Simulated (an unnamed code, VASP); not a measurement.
One calculation of Hf2S, two programs

```
CELL_PARAMETERS angstrom
3.38800 0.00000 0.00000
-1.69400 2.93409 0.00000
0.00000 0.00000 11.80455
ATOMIC_POSITIONS crystal
Hf 0.66667 0.33333 0.89938
Hf 0.33333 0.66667 0.39938
Hf 0.66667 0.33333 0.60062
Hf 0.33333 0.66667 0.10062
S 0.00000 0.00000 0.75000
S 0.00000 0.00000 0.25000
```

Alike in both runs: functional PBE; k mesh 12 × 12 × 4; occupations gaussian, width 0.1 eV; no spin polarisation.

The unnamed code relaxed the structure, and its values are those at the end. VASP's run is a single point on that final structure, the one shown.

|  | VASP | unnamed code |
| --- | --- | --- |
| version | VASP 6.6.1 | unnamed code |
| potentials or method | VASP PAW PBE potentials, release 64 (Hf_pv, S) | scalar-relativistic, plane waves, PAW |
| plane-wave cutoff (eV) | 520 | 420 |
| valence electrons in the cell | 52 | 116 |

|  | VASP | unnamed code | unnamed code less VASP |
| --- | --- | --- | --- |
| gap on the k mesh at the Fermi level (eV) | none | none | - |
| pressure (GPa) | -0.6 | 0.0 | +0.61 |
| rms of the force components (eV/Å) | 0.009 | 0.000 | -0.0086 |

A gap of «none» marks a metal or a gap that the smearing closes. The two sets of potentials don't hold the same shells in valence. The unnamed code warned: «structure_snapped_to_symmetry».

The runs have no spin-orbit coupling, so splittings on Hf are missing.

Time and hardware:

- unnamed code: 204 s of wall time on 1 thread of an Arm Neoverse V2, started by `dft run input.yaml --threads 1 --pin off --max-ram 2048MiB --backend cpu --events-out ev --progress --plain --runs-dir out`.

Each time is that of a single run on a shared host, so it is rough. The unnamed code's time covers its whole relaxation, of 7 steps. The unnamed code was a development build. These times show the scale of the cost.
